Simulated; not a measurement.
# Pressure coefficients of LiCl

```cif
data_structure
_symmetry_space_group_name_H-M 'P 1'
_symmetry_Int_Tables_number 1
_cell_length_a 3.6271
_cell_length_b 3.6271
_cell_length_c 3.6271
_cell_angle_alpha 60.000
_cell_angle_beta 60.000
_cell_angle_gamma 60.000
_cell_volume 33.74
loop_
_atom_site_label
_atom_site_type_symbol
_atom_site_fract_x
_atom_site_fract_y
_atom_site_fract_z
_atom_site_occupancy
Li1 Li 0.00000 0.00000 0.00000 1
Cl1 Cl 0.50000 0.50000 0.50000 1
```

The runs use the primitive cell with vectors (0.000, 2.565, 2.565), (2.565, 0.000, 2.565), (2.565, 2.565, 0.000) Å, to which the k mesh refers.

The cell is COD entry 1011314, as deposited and not checked against the literature; nothing was relaxed. It is an old determination, and later ones may differ.

Method: DFT, PBE, all-electron LAPW, scalar-relativistic.

The runs use a Γ-centred 9×9×9 k mesh, Fermi–Dirac smearing of 0.03 eV, basis error target 0.25 meV/atom, no spin polarisation.

The cell is scaled evenly with fractional coordinates held. Semilocal gaps are too small, but their slopes carry over better.

```
V/V(cell)  P (GPa)  gap on the k mesh (eV)
   0.9405     2.74                   6.693
   0.9700     1.49                   6.504
   1.0000     0.40                   6.325
   1.0300    -0.53                   6.160
```

From the rows at 0.9700 and 1.0300, what is the bulk modulus at the cell's volume?

B = −ΔP/Δln V = −[(-0.53) − (1.49)]/0.06002 = 33.7 GPa.

What are the gap's volume deformation potential and pressure coefficient?

dEg/dln V = (6.160 − 6.504)/0.06002 = -5.73 eV, and dEg/dP = −(dEg/dln V)/B = 170 meV/GPa: pressure widens the gap.

Predict the row at V/V(cell) = 1.0600. How far is a linear estimate of P off?

P = -1.32 GPa, gap 6.007 eV. The linear estimate P(cell) − B ln(V/V(cell)) = -1.56 GPa misses by 0.24 GPa, since the modulus falls on expansion.

Time and hardware: 5 timed runs behind this (inputs of 2 atoms) took 2.2 to 3.5 s of wall time each (median 2.3 s), on one thread (processor not recorded). The program was a development build.
